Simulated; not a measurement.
MnSe:

```
CELL_PARAMETERS angstrom
0.00000 2.73429 2.73429
2.73429 0.00000 2.73429
2.73429 2.73429 0.00000
ATOMIC_POSITIONS crystal
Se 0.50000 0.50000 0.50000
Mn 0.00000 0.00000 0.00000
```

The cell is a database's computed one.

| Quantity | Value |
| --- | --- |
| Program | unnamed code |
| Task | relaxation of cell and atoms |
| Functional | PBE |
| Potentials or basis | all-electron LAPW, scalar-relativistic |
| Basis error allowed | 0.001 eV/atom |
| k mesh | 8 × 8 × 8 |
| Occupations | fermi-dirac, width 0.05 eV |
| Spin | collinear spin, ferromagnetic start |
| Starting moments | [0.0, 4.0] μB |

At the start: volume 20.44 Å³/atom.

How do energy, volume and symmetry change on relaxing?

Over 5 steps the energy falls by 7.0 meV/atom and the volume is 19.61 Å³/atom (-4.1 %); space group Fm-3m (No. 225, to 0.05 Å); moment 4.67 μB per cell.

Step by step:
```
step  energy change (eV)  largest force (eV/Å)  volume (Å³)
   1              0.0000                0.0000        40.89
   2             -0.0134                0.0000        38.92
   3             -0.0139                0.0000        39.25
   4             -0.0139                0.0000        39.22
   5             -0.0139                0.0000        39.22
```

Final structure:
```
CELL_PARAMETERS angstrom
0.00000 2.69660 2.69660
2.69660 0.00000 2.69660
2.69660 2.69660 0.00000
ATOMIC_POSITIONS crystal
Se 0.50000 0.50000 0.50000
Mn 0.00000 0.00000 0.00000
```

Caveat: a cell with one magnetic atom can't hold antiferromagnetic order, which such compounds often take.

Timing: the PBE cell relaxation behind this (2 atoms in its input) took 34 s on 2 threads of Arm Neoverse V2, with a peak memory of 0.4 GiB. The command was `dft run input.yaml --threads 2 --pin off --max-ram 6144MiB --backend cpu --events-out ev --progress --plain --runs-dir out`. The host was shared with other jobs. The program was a development build.
